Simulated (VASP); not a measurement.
The system is Ba2CaMoO6.

```xyz
10
Lattice="0.0000 4.1901 4.1901 4.1901 0.0000 4.1901 4.1901 4.1901 0.0000" Properties=species:S:1:pos:R:3 pbc="T T T"
Ba    2.0950    2.0950    2.0950
Ba    6.2851    6.2851    6.2851
Ca    0.0000    0.0000    0.0000
Mo    4.1901    4.1901    4.1901
O     2.2782    4.1901    4.1901
O     4.1901    2.2782    4.1901
O     6.1019    4.1901    4.1901
O     4.1901    6.1019    4.1901
O     4.1901    4.1901    2.2782
O     4.1901    4.1901    6.1019
```

```yaml
Program: VASP 6.6.1
Task: relaxation of cell and atoms
Functional: LDA
Potentials_or_basis: VASP PAW LDA potentials, release 64 (Ba_sv, Ca_sv, Mo_sv, O)
Cutoff: 600 eV
k_mesh: 6 × 6 × 6
Occupations: gaussian, width 0.03 eV
Spin: no spin polarisation
```

At the start: pressure -3.9 GPa; volume 14.71 Å³/atom.

Task: How do energy, volume and symmetry change on relaxing?

Result: Over 5 steps the energy falls by 7.8 meV/atom and the volume is 14.19 Å³/atom (-3.5 %); space group Fm-3m (No. 225, to 0.05 Å).

Step by step:
```
step  energy change (eV)  largest force (eV/Å)  pressure (GPa)  volume (Å³)
   1              0.0000                0.2378           -3.89       147.13
   2             -0.0456                0.4692            3.32       139.65
   3             -0.0663                0.3900            0.57       142.26
   4             -0.0680                0.3533           -0.37       141.62
   5             -0.0778                0.0024            0.04       141.93
```

Final structure:
```
CELL_PARAMETERS angstrom
0.00000 4.14012 4.14012
4.14012 0.00000 4.14012
4.14012 4.14012 0.00000
ATOMIC_POSITIONS crystal
Ba 0.25000 0.25000 0.25000
Ba 0.75000 0.75000 0.75000
Ca 0.00000 0.00000 0.00000
Mo 0.50000 0.50000 0.50000
O 0.73027 0.26973 0.26973
O 0.26973 0.73027 0.26973
O 0.26973 0.73027 0.73027
O 0.73027 0.26973 0.73027
O 0.26973 0.26973 0.73027
O 0.73027 0.73027 0.26973
```

The LDA cell relaxation behind this (10 atoms in its input) took 4.2 min (wall time) on 2 MPI ranks of Intel Xeon Platinum 8559C (Emerald Rapids). The command was `mpirun -np 2 vasp_std > vasp.out`. The host was shared, so the time is rough.
